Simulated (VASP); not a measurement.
A run of VASP 6.6.1:

The input INCAR:

```
SYSTEM = Al5O8
ALGO = Fast
EDIFF = 1E-8
ENCUT = 520
GGA = PE
ISIF = 2
ISMEAR = -1
LASPH = .TRUE.
LCHARG = .FALSE.
LEFG = .TRUE.
LREAL = Auto
LWAVE = .FALSE.
NBANDS = 120
NELECT = 192.0
NELM = 60
PREC = Accurate
SIGMA = 0.01
```

File KPOINTS:

```
k-points
0
G
  3 3 3
  0 0 0
```

Contents of POSCAR:

```
Al5O8
1.0
   -4.7605000000     -2.7484759565      4.3318666667
    4.7605000000     -2.7484759565      4.3318666667
    0.0000000000      5.4969519129      4.3318666667
Al O
15 24
Direct
    0.8521600000      0.8521600000      0.3521600000
    0.8521600000      0.3521600000      0.8521600000
    0.3521600000      0.8521600000      0.8521600000
    0.1478400000      0.1478400000      0.1478400000
    0.6478400000      0.6478400000      0.1478400000
    0.6478400000      0.1478400000      0.6478400000
    0.1478400000      0.6478400000      0.6478400000
    0.6478400000      0.6478400000      0.6478400000
    0.1478400000      0.1478400000      0.6478400000
    0.1478400000      0.6478400000      0.1478400000
    0.6478400000      0.1478400000      0.1478400000
    0.8521600000      0.8521600000      0.8521600000
    0.3521600000      0.3521600000      0.8521600000
    0.3521600000      0.8521600000      0.3521600000
    0.8521600000      0.3521600000      0.3521600000
    0.5966600000      0.4033400000      0.7500000000
    0.0966600000      0.9033400000      0.7500000000
    0.0966600000      0.4033400000      0.2500000000
    0.5966600000      0.9033400000      0.2500000000
    0.7500000000      0.5966600000      0.4033400000
    0.2500000000      0.0966600000      0.4033400000
    0.2500000000      0.5966600000      0.9033400000
    0.7500000000      0.0966600000      0.9033400000
    0.4033400000      0.7500000000      0.5966600000
    0.9033400000      0.2500000000      0.5966600000
    0.9033400000      0.7500000000      0.0966600000
    0.4033400000      0.2500000000      0.0966600000
    0.4033400000      0.5966600000      0.2500000000
    0.9033400000      0.0966600000      0.2500000000
    0.9033400000      0.5966600000      0.7500000000
    0.4033400000      0.0966600000      0.7500000000
    0.2500000000      0.4033400000      0.5966600000
    0.7500000000      0.9033400000      0.5966600000
    0.7500000000      0.4033400000      0.0966600000
    0.2500000000      0.9033400000      0.0966600000
    0.5966600000      0.2500000000      0.4033400000
    0.0966600000      0.7500000000      0.4033400000
    0.0966600000      0.2500000000      0.9033400000
    0.5966600000      0.7500000000      0.9033400000
```

Potentials or basis: VASP PAW PBE potentials, release 64 (Al, O).

Run with:

```console
$ cat potpaw_PBE.64/Al/POTCAR potpaw_PBE.64/O/POTCAR > POTCAR
$ mpirun -np 1 vasp_std > vasp.out
```

Hardware: 1 thread of Intel(R) Xeon(R) Platinum 8559C (Emerald Rapids) (shared host).

Estimate the wall time of this run.

It took 6.2 min on 1 thread of Intel(R) Xeon(R) Platinum 8559C (Emerald Rapids) (shared host), peak memory 0.45 GiB. Counts: scf iterations 22, k points 6.
